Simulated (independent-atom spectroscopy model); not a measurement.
**Microprobe k-ratios of Ba₂PbO₄**

Material: Ba₂PbO₄, density 7.386 g/cm³ (from a cell in the Crystallography Open Database). Simulated microprobe data: single-scattering Monte Carlo (8000 tracks, Dirac elastic cross sections, Joy-Luo stopping), k-ratios against notional pure-element standards, absorption on the way out, no fluorescence or Coster-Kronig feeding. H to Be give no line. Absorption of lines under 1 keV comes from tables that are poor there, so their k-ratios are uncertain by tens of per cent; lines near an edge of the matrix are ill-defined too.

Beam 20 keV at normal incidence, take-off angle 52.5°.

```tsv
line	mass share (%)	k-ratio	k / mass fraction	escaping fraction	mean depth (nm)
Ba Lα	50.3	0.456	0.91	0.85	350
Pb Mα	38.0	0.320	0.84	0.68	390
O Kα	11.7	0.0584	0.50	0.21	430
```

Run: 0.97 s of CPU time on 1 thread of Intel(R) Xeon(R) Processor @ 2.60GHz (shared host), peak memory 0.87 GiB. The time includes the standards where they had not yet been cached.
